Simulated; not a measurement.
A run of the program:

input.yaml

```yaml
crystal:
  lattice:
    - [-1.9525576412, 1.9525576412, 5.0000157168]
    - [1.9525576412, -1.9525576412, 5.0000157168]
    - [1.9525576412, 1.9525576412, -5.0000157168]
  atoms:
    - { symbol: Er, position: [0.0, 0.0, 0.0], spin: 3.0 }
    - { symbol: Ge, position: [0.37261932, 0.37261932, 0.0] }
    - { symbol: Ge, position: [0.62738068, 0.62738068, 0.0] }
    - { symbol: Co, position: [0.75, 0.25, 0.5], spin: 2.0 }
    - { symbol: Co, position: [0.25, 0.75, 0.5], spin: 2.0 }
kpoints:
  mp_grid: { grid: [10, 10, 10] }
scf:
  occupations: { method: fermi_dirac, width: 0.05 }
hamiltonian:
  xc: pbesol
  pseudopotentials: { kind: all_electron, lapw: { basis_error: 0.001 } }
magnetization:
  spin_polarized: true
output:
  forces: true
  stress: true
  eigenvalues: true
  populations: true
```

Potentials or basis: all-electron LAPW, scalar-relativistic.

Launch:

```sh
$ dft run input.yaml --threads 4 --pin off --max-ram 14336MiB --backend cpu --events-out ev --progress --plain --runs-dir out
```

Hardware: 4 threads of Arm Neoverse V1 (shared host).

**Question.** Estimate the wall time of this run.

**Answer.** Run time: 15 min on 4 threads of Arm Neoverse V1 (shared host), peak memory 4.3 GiB. Counts: scf iterations 52, plane waves 1211, k points 171, bands 75.
